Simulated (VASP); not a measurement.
The system is NbH.

```
CELL_PARAMETERS angstrom
0.00000 2.27999 2.27999
2.27999 0.00000 2.27999
2.27999 2.27999 0.00000
ATOMIC_POSITIONS crystal
Nb 0.00000 0.00000 0.00000
H 0.25000 0.25000 0.25000
```

| Item | Value |
| --- | --- |
| Program | VASP 6.6.1 |
| Task | relaxation of cell and atoms |
| Functional | PBE |
| Potentials or basis | VASP PAW PBE potentials, release 64 (Nb_sv, H) |
| Cutoff | 600 eV |
| k mesh | 8 × 8 × 8 |
| Occupations | gaussian, width 0.1 eV |
| Spin | no spin polarisation |

At the start: pressure -11.4 GPa; volume 11.85 Å³/atom.

Task: Where does the relaxation end?

Result: Over 3 steps the energy falls by 32.7 meV/atom and the volume is 10.99 Å³/atom (-7.2 %); space group F-43m (No. 216, to 0.05 Å).

The path:
```
step  energy change (eV)  largest force (eV/Å)  pressure (GPa)  volume (Å³)
   1              0.0000                0.0000          -11.38        23.70
   2             -0.0353                0.0000            9.58        20.93
   3             -0.0653                0.0000           -0.06        21.99
```

Final structure:
```
CELL_PARAMETERS angstrom
0.00000 2.22357 2.22357
2.22357 0.00000 2.22357
2.22357 2.22357 0.00000
ATOMIC_POSITIONS crystal
Nb 0.00000 0.00000 0.00000
H 0.25000 0.25000 0.25000
```

Run time: the PBE cell relaxation behind this (2 atoms in its input) took 22 s of wall time on one MPI rank of Intel Xeon Platinum 8559C (Emerald Rapids). Launch command: `mpirun -np 1 vasp_std > vasp.out`. The host was shared with other jobs.
